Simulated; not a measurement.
# CaSb2 (P2_1/m): a series of runs, part 2 of 2

Earlier steps stand in the parts before.

## (6) Band structure, PBEsol

Input file input.yaml:

```yaml
crystal:
  lattice:
    - [4.6967320623, 0.0, 0.0]
    - [0.0, 4.27080391, 0.0]
    - [-2.0292980619, 0.0, 8.7693030101]
  atoms:
    - { symbol: Sb, position: [0.9500104, 0.75, 0.38302829] }
    - { symbol: Sb, position: [0.0499896, 0.25, 0.61697171] }
    - { symbol: Sb, position: [0.19960833, 0.75, 0.98052686] }
    - { symbol: Sb, position: [0.80039167, 0.25, 0.01947314] }
    - { symbol: Ca, position: [0.59071235, 0.75, 0.71221754] }
    - { symbol: Ca, position: [0.40928765, 0.25, 0.28778246] }
hamiltonian:
  xc: pbesol
  pseudopotentials: { kind: paw }
kpoints:
  mp_grid: { grid: [6, 6, 3] }
  band_path:
    path:
      - [[0.0, 0.0, 0.0], [0.0, 0.0, 0.5], [-0.4648051293, 0.0, 0.7008264758], [-0.5, 0.0, 0.5], [-0.5, 0.5, 0.5], [-0.5351948707, 0.5, 0.2991735242], [-0.5, 0.5, 0.0], [-0.5, 0.0, 0.0], [-0.5351948707, 0.0, 0.2991735242]]
      - [[-0.4648051293, 0.5, 0.7008264758], [0.0, 0.5, 0.5], [0.0, 0.5, 0.0]]
      - [[0.0, 0.0, 0.5], [0.0, 0.5, 0.5]]
    npoints: 14
scf:
  occupations: { method: fermi_dirac, width: 0.05 }
  n_extra_bands: 15
output:
  forces: true
  stress: true
  eigenvalues: true
  fatbands: false
```

Potentials or basis: built-in PAW.

The run is started by

```
dft run input.yaml --threads 2 --pin off --max-ram 5632MiB --backend cpu --events-out ev --progress --plain --runs-dir out
```

What it wrote:

```text
Warning: RAYON_NUM_THREADS=2 ignored (pool sized by the plan → 2); use --threads N
scf.n_extra_bands = 15 over 40 filled bands (N_el = 80.0): the run solves 55 bands
Engine: dft, x86_64-unknown-linux-gnu
Pseudopotentials: kind: paw
Pseudopotential: Sb, paw, valence charge 15, recommended cutoff 420 eV (normal), Sb.paw
Pseudopotential: Ca, paw, valence charge 10, recommended cutoff 420 eV (normal), Ca.paw
Functional definition: PBEsol
  exchange = pbesol_x
[... 59 lines left out ...]
  max |Σ_I F_I| component: 6.94e-18 eV/Å
--- Stress (GPa, compression-positive) ---
       -1.729250      -0.000000      -0.110880
       -0.000000      -1.879189       0.000000
       -0.110880       0.000000      -2.296926
  P = ⅓ Tr σ = -1.9685 GPa (-19.685 kbar)
--- Band table (eV; the first three rows and the last of 40) ---
  k-point 0: bands = ["-31.8863", "-31.8849", "-19.7241", "-19.6954", "-19.6636", "-19.6161", "-19.5788", "-19.5274", "-19.5150", "-19.5138", "-19.5132", "-19.4895", "-19.4873", "-19.4771", "-19.4752", "-19.4748", "-19.4704", "-19.4406", "-19.4385", "-19.4313", "-19.4128", "-19.3816", "-13.0301", "-13.0019", "-12.9977", "-12.9941", "-12.9507", "-12.9442", "-2.2981", "-1.4804", "1.0828", "2.9868", "6.1209", "6.1969", "6.6332", "6.9682", "6.9994", "7.2208", "8.8720", "9.6943", "9.8188", "10.5213", "10.5310", "10.6834", "11.6823", "11.8620", "12.1857", "12.4397", "12.5072", "12.9560", "13.0296", "13.0564", "13.2102", "13.3815", "13.5390"]
  k-point 1: bands = ["-31.8862", "-31.8849", "-19.7242", "-19.6954", "-19.6635", "-19.6163", "-19.5787", "-19.5269", "-19.5150", "-19.5138", "-19.5130", "-19.4901", "-19.4872", "-19.4792", "-19.4752", "-19.4728", "-19.4707", "-19.4405", "-19.4385", "-19.4313", "-19.4125", "-19.3817", "-13.0273", "-13.0047", "-12.9984", "-12.9935", "-12.9503", "-12.9446", "-2.1683", "-1.7068", "1.3700", "2.9009", "5.3369", "6.1358", "6.7033", "7.0257", "7.1132", "7.9928", "8.7482", "9.6501", "9.6840", "10.5436", "10.7062", "10.9537", "11.6665", "12.1591", "12.2470", "12.2520", "12.4746", "12.6885", "12.9567", "13.1081", "13.2357", "13.4701", "13.7197"]
  k-point 2: bands = ["-31.8858", "-31.8846", "-19.7141", "-19.6827", "-19.6569", "-19.6070", "-19.5837", "-19.5520", "-19.5227", "-19.5168", "-19.5145", "-19.4906", "-19.4843", "-19.4776", "-19.4758", "-19.4737", "-19.4699", "-19.4399", "-19.4343", "-19.4299", "-19.4146", "-19.3846", "-13.0273", "-13.0029", "-12.9958", "-12.9926", "-12.9592", "-12.9538", "-2.0752", "-1.2776", "1.0977", "2.3665", "5.3448", "6.3403", "6.7535", "6.9919", "7.0862", "7.2788", "8.2865", "9.3788", "10.1161", "10.6424", "10.8463", "11.0006", "11.7526", "11.8779", "11.9295", "12.3291", "12.6097", "12.7599", "12.8639", "13.1614", "13.3268", "13.9086", "13.9256"]
  k-point 39: bands = ["-31.8837", "-31.8837", "-19.6441", "-19.6441", "-19.6171", "-19.6171", "-19.6021", "-19.6021", "-19.5557", "-19.5557", "-19.5194", "-19.5194", "-19.4894", "-19.4894", "-19.4724", "-19.4724", "-19.4323", "-19.4323", "-19.4289", "-19.4289", "-19.3964", "-19.3964", "-13.0106", "-13.0106", "-13.0075", "-13.0075", "-12.9785", "-12.9785", "0.0206", "0.0206", "0.3258", "0.3258", "4.5649", "4.5649", "5.8458", "5.8458", "6.5845", "6.5845", "7.6730", "7.6730", "10.4907", "10.4907", "11.8789", "11.8789", "12.4715", "12.4715", "12.9455", "12.9455", "13.4309", "13.4309", "13.6933", "13.6933", "13.9874", "13.9874", "14.4328"]
```

bands.tsv:

```text
[... 181 lines left out ...]
```

Wall time 13 s (2 threads of Intel Xeon 6975P-C (Granite Rapids), shared host); peak memory 0.96 GiB.

What came out:

```
Free energy            : -29223.6768 eV
Pressure               : -2.0 GPa
Largest force          : 0.270 eV/Å
Band gap on the k mesh : none (metal or under the smearing width)
```

Forces on the atoms (eV/Å):
```
Sb   0.002  0.000 -0.092
Sb  -0.002  0.000  0.092
Sb   0.270  0.000 -0.004
Sb  -0.270  0.000  0.004
Ca   0.004  0.000 -0.036
Ca  -0.004  0.000  0.036
```

Stress tensor (GPa, compression positive):
```
-1.73  0.00 -0.11
 0.00 -1.88  0.00
-0.11  0.00 -2.30
```

Levels at the corners of the path, in eV from the Fermi level:
| point | band 37 | band 38 | band 39 | band 40 | band 41 | band 42 | band 43 | band 44 |
| --- | --- | --- | --- | --- | --- | --- | --- | --- |
| Γ | -2.45 | -2.22 | -0.57 | 0.25 | 0.37 | 1.08 | 1.09 | 1.24 |
| Y | -2.38 | -1.01 | -1.00 | 0.18 | 0.57 | 0.68 | 1.33 | 1.61 |
| H | -1.74 | -1.27 | -1.03 | 0.13 | 0.23 | 0.24 | 0.78 | 0.83 |
| C | -1.81 | -1.64 | -1.02 | 0.04 | 0.48 | 0.57 | 0.60 | 0.63 |
| E | -2.84 | -2.84 | -1.89 | -1.89 | 1.23 | 1.23 | 2.26 | 2.26 |
| M1 | -2.85 | -2.85 | -1.76 | -1.76 | 0.98 | 0.98 | 2.50 | 2.50 |
| A | -2.78 | -2.78 | -1.56 | -1.56 | 0.95 | 0.95 | 1.93 | 1.93 |
| X | -2.03 | -1.51 | -0.60 | -0.31 | -0.14 | 0.64 | 0.75 | 0.93 |
| H1 | -1.74 | -1.27 | -1.03 | 0.13 | 0.23 | 0.24 | 0.78 | 0.83 |
| M | -2.85 | -2.85 | -1.76 | -1.76 | 0.98 | 0.98 | 2.50 | 2.50 |
| D | -1.80 | -1.80 | -1.55 | -1.55 | -0.10 | -0.10 | 1.84 | 1.84 |
| Z | -1.47 | -1.47 | -1.05 | -1.05 | -0.08 | -0.08 | 0.22 | 0.22 |
| Y | -2.38 | -1.01 | -1.00 | 0.18 | 0.57 | 0.68 | 1.33 | 1.61 |
| D | -1.80 | -1.80 | -1.55 | -1.55 | -0.10 | -0.10 | 1.84 | 1.84 |

Caveat: spin-orbit coupling is left out, which moves the levels of the heavy elements; the PAW data sets come from PBE, with cores solved anew for the run's functional, which leaves a small shift of forces and pressure.

## (7) The runs side by side

```tsv
level	spin	k mesh	gap on the mesh (eV)	pressure (GPa)	largest force (eV/Å)
PBE	off	6 × 6 × 3	none	0.3	0.34
PBE	SOC, no magnetisation	5 × 5 × 3	none	0.3	0.18
LDA	off	6 × 6 × 3	none	-3.5	0.18
LDA	SOC, no magnetisation	5 × 5 × 3	none	-3.4	0.04
PBEsol	off	6 × 6 × 3	none	-2.0	0.27
```

Alike in all rows: task band structure; potentials or basis built-in PAW; cell as given; cutoff (eV) 420; smearing fermi-dirac 0.05 eV.

Every run on the cell as given and a fine mesh finds a metal. The pressure there spans -3.5 GPa (LDA) to 0.3 GPa (PBE); a positive pressure means that this level wants a larger cell, a negative one a smaller.

Caveats: spin-orbit coupling is left out, which moves the levels of the heavy elements (some runs); the PAW data sets come from PBE, with cores solved anew for the run's functional, which leaves a small shift of forces and pressure (some runs).

Total energies depend on the potentials used, so only differences within one code and one set of settings carry meaning.
